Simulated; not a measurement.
**Mn on a Li site in LiF**

The calculation used DFT PBE, scalar-relativistic, plane waves, PAW. Run with 420 eV cutoff, 2×2×2 k-mesh, shifted by half a step, Gaussian smearing of 0.01 eV, collinear spin.

Host crystal, relaxed:

```yaml
crystal:
  lattice:
    - [0.00000, 2.03409, 2.03409]
    - [2.03409, 0.00000, 2.03409]
    - [2.03409, 2.03409, 0.00000]
  atoms:
    - { symbol: Li, position: [0.00000, 0.00000, 0.00000] }
    - { symbol: F, position: [0.50000, 0.50000, 0.50000] }
```

Supercell of 32 atoms, rows in host cell vectors: 1 -3 1; -3 1 1; 1 1 -3. Atoms relax at the host's cell, keeping the symmetry that the supercell leaves at the site. The cell is small, so energies carry finite-size errors of tenths of an eV. The host's Kohn–Sham gap is 8.83 eV. Atoms are taken from and returned to the elements' standard states. Charged cells are corrected for image charges with the computed static dielectric tensor (mean 11.1) and aligned with the host's potential at far atoms (alignment terms reach 0.87 eV; the program doubts the alignment in some charges, where it is up to 0.87 eV). No band-filling term is added, and the Fermi level counts from the host's valence band top.

Defect: Mn on a Li site at (0.000, 0.000, 0.000) of the host cell.

Q: What is the formation energy of the neutral defect?

A: 6.54 eV.

Q: Does the neutral defect carry a moment, and how do its surroundings relax?

A: It changes the cell's moment by 4.14 μB (a fraction, from partly filled bands). The nearest neighbours before are 6 F at 2.03 Å; after relaxation the atoms near the site are 6 F at 2.19 Å; the largest move is 0.16 Å.

Q: Charges +1, 0, -1 were computed. Which is stable where in the gap?

A: Among the charges computed the stable one is +1 at the valence band top, changing to 0 at 7.17 eV, changing to -1 at 7.96 eV. In charge 0, -1 the cell has partly filled bands: a level of the defect may be part filled, the carrier may sit in the host's bands, or levels may cross between the k points, so transitions that involve it are doubtful. Levels between neighbouring charges: (+1/0) 7.17 eV, (0/-1) 7.96 eV.

Cost: 4 runs of about 1.2 core-minutes in all, on AMD EPYC 9R45 (Zen 5) (shared hosts).